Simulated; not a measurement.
The system is Ge.

```
CELL_PARAMETERS angstrom
-2.49590 2.65086 1.43695
2.49590 -2.65086 1.43695
2.49590 2.65086 -1.43695
ATOMIC_POSITIONS crystal
Ge 0.31406 0.06406 0.25000
Ge 0.68594 0.93594 0.75000
```

This isn't the form of Ge at room conditions, which is diamond.

Base run:

* Program: an electronic-structure code
* Functional: r2SCAN
* Potentials or basis: all-electron LAPW, scalar-relativistic
* Cutoff: 252 eV
* Density cutoff: 1009 eV
* Basis error allowed: 0.001 eV/atom
* k mesh: 11 × 11 × 11
* Occupations: fermi-dirac, width 0.05 eV
* Spin: no spin polarisation

Its results: pressure -1.4 GPa; largest force 0.095 eV/Å.

Question: The run is repeated on the same cell with these changes: functional from r2SCAN to LDA. What comes out?

Answer: Pressure -4.2 GPa; largest force 0.068 eV/Å.

Not every run made on this cell is shown here.

Time and hardware: of two timed runs behind this (inputs of 2 atoms), the shorter took 47 s of wall time and the longer 56 s, on one thread of Arm Neoverse V1. The hosts were shared, and the program was a development build.
